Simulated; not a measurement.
# Zn-67 fingerprints of the forms of LiZnPO4

All values are calculated (DFT, PBE, plane waves and PAW, scalar-relativistic, 420 eV cutoff), not measured. Q(Zn-67) = 122.0 mb, I = 5/2. The cells come from the COD and the Materials Project (computed, not necessarily observed phases), with the atoms as given or relaxed (PBE, cell held). Calculated pressures reach 4 GPa in size in them. Spin–orbit coupling is left out.

(1) Rank the structures by their largest Zn-67 |C_Q|, smallest first.
A.
LiZnPO4
Space group Pna2_1 (No. 33); a = 10.1724, b = 5.0362, c = 6.7743 Å.

| site | Wyckoff | site symmetry | x | y | z |
| --- | --- | --- | --- | --- | --- |
| Li | 4a | 1 | 0.6535 | 0.1862 | 0.7137 |
| Zn | 4a | 1 | 0.3454 | 0.8139 | 0.7130 |
| P | 4a | 1 | 0.0945 | 0.8157 | 0.4630 |
| O13 | 4a | 1 | 0.3411 | 0.1999 | 0.7730 |
| O14 | 4a | 1 | 0.8388 | 0.2998 | 0.1510 |
| O17 | 4a | 1 | 0.4461 | 0.7570 | 0.4662 |
| O18 | 4a | 1 | 0.1154 | 0.1221 | 0.4610 |
B.
LiZnPO4
Space group R3:H (No. 146); a = 13.6280, c = 9.0960 Å, γ = 120.00°.

| site | Wyckoff | site symmetry | x | y | z |
| --- | --- | --- | --- | --- | --- |
| Li1 | 9b | 1 | 0.0137 | 0.2066 | 0.4170 |
| Li4 | 9b | 1 | 0.3123 | 0.4533 | 0.5807 |
| Zn7 | 9b | 1 | 0.7872 | 0.8071 | 0.7502 |
| Zn10 | 9b | 1 | 0.2084 | 0.1927 | 0.2477 |
| P13 | 9b | 1 | 0.9868 | 0.7902 | 0.5821 |
| P16 | 9b | 1 | 0.8641 | 0.3206 | 0.4171 |
| O19 | 9b | 1 | 0.9234 | 0.7943 | 0.7218 |
| O22 | 9b | 1 | 0.0703 | 0.2019 | 0.2259 |
| O25 | 9b | 1 | 0.9806 | 0.3263 | 0.4161 |
| O28 | 9b | 1 | 0.9982 | 0.6827 | 0.5842 |
| O31 | 9b | 1 | 0.2250 | 0.4476 | 0.7461 |
| O34 | 9b | 1 | 0.4608 | 0.2060 | 0.2794 |
| O37 | 9b | 1 | 0.9241 | 0.7939 | 0.4418 |
| O40 | 9b | 1 | 0.7854 | 0.8914 | 0.5794 |

Answers

(1) A (5.36 MHz), B (8.41 MHz).

Time and hardware: of two timed runs behind this (inputs of 28 to 42 atoms), the shorter took 2.5 min of wall time and the longer 2.6 min, on 1 to 4 threads of AMD EPYC 7B13 (Zen 3) or Arm Neoverse V1. Launch command of the longer: `dft run input.yaml --threads 1 --pin off --max-ram 2560MiB --backend cpu --events-out ev --progress --plain --runs-dir out`. The hosts were shared with other jobs. The program was a development build.
